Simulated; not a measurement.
TiH, 4 atoms in the cell. The structure is tetragonal, space group P4_2/mmc (No. 131). The conventional cell has a = 2.947 Å, b = 2.947 Å, c = 4.568 Å, α = 90.00°, β = 90.00°, γ = 90.00°. Around Ti (site symmetry mmm) lie 4 H at 1.86 Å. Around H (site symmetry -4m2) lie 4 Ti at 1.86 Å. The cell comes from a database or a generator and needn't be the stable form of this composition.

- Program: an electronic-structure code
- Task: single point
- Functional: HSE06 form with a typed share of exact exchange
- Potentials or basis: built-in PAW
- Cutoff: 420 eV (not typed: the program's choice for these potentials)
- k mesh: 5 × 5 × 3
- Occupations: fermi-dirac, width 0.05 eV
- Spin: no spin polarisation
- Screening (1/Å): 0.2
- Share of exact exchange: 0.4

Potentials or basis: built-in PAW.

The run is started by

```sh
$ dft run input.yaml --threads 2 --pin off --max-ram 5632MiB --backend cpu --events-out ev --progress --plain --runs-dir out
```

Hardware: 2 threads of Arm Neoverse V1 (shared host).

**Question.** How long does it take, and how much memory?

**Answer.** Run time: 13 s on 2 threads of Arm Neoverse V1 (shared host), peak memory 0.62 GiB. Counts: scf iterations 23, plane waves 763, k points 12, bands 17.
